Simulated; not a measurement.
## W$_{3}$N$_{4}$: how the free axis answers a strain

W$_{3}$N$_{4}$, Pm-3m, a = 4.180 Å. The structure is a COD entry; whether it is the stable form wasn't checked. The program: PBEsol, PAW, 420 eV, Γ-centred 8×8×8 mesh on 7 atoms, Gaussian smearing 0.10 eV; no spin polarisation. Series: biaxial strain in the a-b plane, c and atoms relaxed; x is the strain in per cent. y is the change of c in per cent of 4.180 Å.

```
x (%) y (%)
 -2.0      ?
 -1.0   0.59
  0.0   0.00
  1.0  -0.55
  2.0  -0.98
```

Fit y = c1 x + c2 x² to the other rows, say what c1 measures, and predict the missing y.

Least squares on the rows shown. y = −0.5627 x + 0.03455 x². With no stress along c, c1 = −2C12/C11 = -0.563. At x = -2.0 the fit asked for gives 1.26 %. The run gave 1.16 %, so the fit is 0.10 % too high, 4.7 % of the span of the series, against an rms of 0.01 % on the fitted rows. The row lies outside the fitted range. With a term in x³ added, a fit to the same known rows (none to spare) predicts 1.14 %, so most of the miss is curvature that the known rows already hold.

Spin–orbit coupling is left out, which can shift energies with elements as heavy as these.

Wall-clock times with 7 atoms in the input, where recorded: PBEsol single point, 2.7 s; PBEsol cell relaxation (4 runs), 19 to 29 s each. They ran on 2 threads of Arm Neoverse V2. This isn't a like-for-like benchmark. The hosts were shared, and the program was a development build.
